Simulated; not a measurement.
# Te2Ru squeezed and stretched

A database entry relaxed whole under r2SCAN (Pnnm):

```
CELL_PARAMETERS angstrom
5.33429 0.00000 0.00000
0.00000 6.44131 0.00000
0.00000 0.00000 4.03881
ATOMIC_POSITIONS crystal
Te 0.21968 0.36710 0.00000
Te 0.78032 0.63290 0.00000
Te 0.71968 0.13290 0.50000
Te 0.28032 0.86710 0.50000
Ru 0.00000 0.00000 0.00000
Ru 0.50000 0.50000 0.50000
```

The cell was scaled uniformly, its shape held, and the atoms relaxed at each volume with plane-wave PAW DFT (r2SCAN, 500 eV, 6×6×8 Γ-centred mesh, fermi-dirac occupations of width 0.020 eV; no spin, no spin-orbit coupling). One row is withheld.

| volume (Å³/atom) | energy over the lowest (meV/atom) | pressure (GPa) | gap over mesh and path (eV) |
| --- | --- | --- | --- |
| 21.741 | 33.8 | 8.30 | 0.58 |
| 22.204 | 14.4 | 5.20 | 0.55 |
| 22.666 | 3.5 | 2.44 | 0.54 |
| 23.129 | 0.0 | 0.00 | 0.52 |
| 23.591 | ? | ? | ? |
| 24.054 | 12.3 | -4.08 | 0.48 |
| 24.517 | 26.5 | -5.78 | 0.47 |

Q: Fit the pressures of the other rows to the third-order Birch-Murnaghan form.

A: With f = [(V₀/V)^(2/3) − 1]/2 and P = 3B₀f(1 + 2f)^(5/2)[1 + 3(B₀′ − 4)f/2], least squares gives V₀ = 23.13 Å³ an atom, B₀ = 115 GPa and B₀′ = 5.0; the rows miss the fit by less than 0.01 GPa. The slope of the energies differs from these pressures by less than 0.05 GPa.

Q: How does the gap move with volume?

A: A parabola in ln(V/V₀) through the other rows has the slope dE_g/d ln V = -0.9 eV at V₀, so by B₀ the gap moves by +8 meV a GPa at this fixed shape: it widens under pressure.

Q: What does the withheld row hold?

A: The fit gives -2.16 GPa at 23.591 Å³; the run gave -2.16 GPa and 3.2 meV an atom. Its gap is 0.50 eV, against 0.50 eV from the parabola.

Caveats: the shape of the cell was held, so B₀ is an upper bound where the axes differ in stiffness; 0 K, fixed nuclei; the symmetry was kept, and this need not be the phase that is stable at 0 K; one mesh for all volumes; r2SCAN gaps lie as a rule under measured ones; the slope of the gap can be off by tens of per cent, more where shallow d levels or spin-orbit coupling act on the edges; no spin-orbit coupling, which narrows gaps of heavier elements; pressure is positive in compression.

Run times: 8 timed runs behind this (inputs of 6 atoms) took 67 s to 1.7 min of wall time each (median 81 s), on 2 threads of Intel Xeon 6975P-C (Granite Rapids). Launch command: `dft run input.yaml --threads 2 --pin off --max-ram 5632MiB --backend cpu --events-out ev --progress --plain --runs-dir out`. The hosts were shared, and the program was a development build.
